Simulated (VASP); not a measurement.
Set up this calculation in VASP 6.6.1, as the native input.

| Item | Value |
| --- | --- |
| Task | relaxation of cell and atoms |
| Functional | PBE |
| Dispersion | D3(BJ) |
| Potentials or basis | VASP PAW PBE potentials, release 64 (Tl_d, Cl) |
| Cutoff | 600 eV |
| k mesh | 8 × 8 × 8 |
| Occupations | gaussian, width 0.01 eV |
| Spin | no spin polarisation |
| Target pressure | 22 GPa |
| Dipole correction | no |
| Further INCAR settings | ALGO = Normal; EDIFF = 1e-06; IBRION = 2; EDIFFG = -0.001; NSW = 80; ISIF = 3 |
| Target pressure | 22 GPa |

The structure of TlCl lies in POSCAR:

```
TlCl
1.0
    0.0000000000      3.2309287804      3.2309287804
    3.2309287804      0.0000000000      3.2309287804
    3.2309287804      3.2309287804      0.0000000000
Tl Cl
1 1
Direct
    0.0000000000      0.0000000000      0.0000000000
    0.5000000000      0.5000000000      0.5000000000
```

The cell comes from a database or a generator and needn't be the stable form of this composition.

The input as run:

INCAR

```
PREC     = Accurate       # precision mode
ENCUT    = 600            # plane-wave cutoff, eV
EDIFF    = 1E-6           # SCF threshold, eV
ISMEAR   = 0              # smearing method
SIGMA    = 0.01           # smearing width, eV
LREAL    = False          # projectors in reciprocal space
LASPH    = True           # aspherical terms in the spheres
NELM     = 100            # most SCF steps
ALGO     = Normal         # electronic algorithm
ISIF     = 3              # what is computed and relaxed
LWAVE    = False          # write WAVECAR
LCHARG   = False          # write CHGCAR
GGA      = PE             # functional
IVDW     = 12             # dispersion correction
IBRION   = 2              # ionic algorithm
NSW      = 80             # ionic steps
EDIFFG   = -0.001         # ionic threshold
PSTRESS  = 220.0
```

KPOINTS

```
regular mesh
0
Gamma
  8 8 8
```

Potentials or basis: VASP PAW PBE potentials, release 64 (Tl_d, Cl).

Launch:

```bash
$ cat potpaw_PBE.64/Tl_d/POTCAR potpaw_PBE.64/Cl/POTCAR > POTCAR
$ mpirun -np 1 vasp_std > vasp.out
```

It gave:

| Quantity | Value |
| --- | --- |
| Relaxed volume | 22.25 Å³/atom |
| Relaxed cell | a = 3.977 Å, b = 3.977 Å, c = 3.977 Å, α = 60.00°, β = 60.00°, γ = 60.00° |
| Space group after relaxing (to 0.05 Å) | Fm-3m (No. 225) |
| Energy change on relaxing (the enthalpy is what falls) | +538.7 meV/atom |
| Ionic steps | 7 |
| Pressure after relaxing | 22.0 GPa |
| Band gap on the k mesh | 0.29 eV, direct |
| Dispersion energy per atom | -0.316 eV |

Caveat: the cell is relaxed towards a set pressure, so the enthalpy falls and the energy may rise; the volume moved by over 15 % at a fixed basis, so the end points are rough; spin-orbit coupling is left out, which as a rule narrows the gap of such compounds by several tenths of an eV.

Wall time 88 s on 1 thread of Intel(R) Xeon(R) 6975P-C (Granite Rapids) (shared host), peak memory 0.28 GiB.
